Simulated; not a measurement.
# Mo3Se4: the cost of one run

Program: an electronic-structure code. Level of theory: DFT, levels as named, plane waves, PAW. These are calculated values, not measurements.

## (1) The starting structure

The structure is trigonal, space group R-3 (No. 148). Conventional cell: a = 9.545 Å, b = 9.545 Å, c = 11.210 Å, α = 90.00°, β = 90.00°, γ = 120.00°. Around Mo (site symmetry 1) lie 5 Se at 2.55 to 2.60 Å and 4 Mo at 2.68 to 2.84 Å. Se (site symmetry 1) has 4 Mo at 2.55 to 2.60 Å as nearest neighbours. Around Se (site symmetry 3) lie 3 Mo at 2.55 Å.

As a file:

```xyz
14
Lattice="4.7725 2.7554 3.7367 -4.7725 2.7554 3.7367 0.0000 -5.5108 3.7367" Properties=species:S:1:pos:R:3 pbc="T T T"
Mo   -0.9063   -1.2573    4.4167
Mo    1.5420   -0.1562    4.4167
Mo   -0.6357    1.4135    4.4167
Mo    0.9063    1.2573    6.7933
Mo   -1.5420    0.1562    6.7933
Mo    0.6357   -1.4135    6.7933
Se    1.2017   -2.7080    4.6757
Se    1.7443    2.3947    4.6757
Se   -2.9461    0.3133    4.6757
Se   -1.2017    2.7080    6.5343
Se   -1.7443   -2.3947    6.5343
Se    2.9461   -0.3133    6.5343
Se    0.0000    0.0000    2.3956
Se    0.0000    0.0000    8.8144
```

## (2) PBE: cell and atoms

Contents of input.yaml:

```yaml
crystal:
  lattice:
    - [4.7725, 2.75540416, 3.73666667]
    - [-4.7725, 2.75540416, 3.73666667]
    - [0.0, -5.51080832, 3.73666667]
  atoms:
    - { symbol: Mo, position: [0.223, 0.4129, 0.5461] }
    - { symbol: Mo, position: [0.5461, 0.223, 0.4129] }
    - { symbol: Mo, position: [0.4129, 0.5461, 0.223] }
    - { symbol: Mo, position: [0.777, 0.5871, 0.4539] }
    - { symbol: Mo, position: [0.4539, 0.777, 0.5871] }
    - { symbol: Mo, position: [0.5871, 0.4539, 0.777] }
    - { symbol: Se, position: [0.3792, 0.1274, 0.7447] }
    - { symbol: Se, position: [0.7447, 0.3792, 0.1274] }
    - { symbol: Se, position: [0.1274, 0.7447, 0.3792] }
    - { symbol: Se, position: [0.6208, 0.8726, 0.2553] }
    - { symbol: Se, position: [0.2553, 0.6208, 0.8726] }
    - { symbol: Se, position: [0.8726, 0.2553, 0.6208] }
    - { symbol: Se, position: [0.2137, 0.2137, 0.2137] }
    - { symbol: Se, position: [0.7863, 0.7863, 0.7863] }
  symmetry: { tolerance: 0.0003 }
hamiltonian:
  xc: pbe
  pseudopotentials: { kind: paw, paw: { folder: soft_1 } }
basis:
  ecutwfc: 420
magnetization:
  spin_polarized: false
scf:
  occupations: { method: fermi_dirac, width: 0.1 }
kpoints:
  mp_grid: { grid: [4, 4, 4], shift: [0, 0, 0] }
output:
  forces: true
  stress: true
  eigenvalues: true
relax:
  max_steps: 60
  cell: {}
```

Run with:

```
$ dft run input.yaml --threads 4 --pin off --max-ram 10240MiB --backend cpu --events-out ev --progress --plain --runs-dir out
```

**Question.** How long does this run take on 4 threads of AMD EPYC 9R45 (Zen 5), shared host, and how much memory does it need?

About 23 s, with a peak of 1.3 GiB.
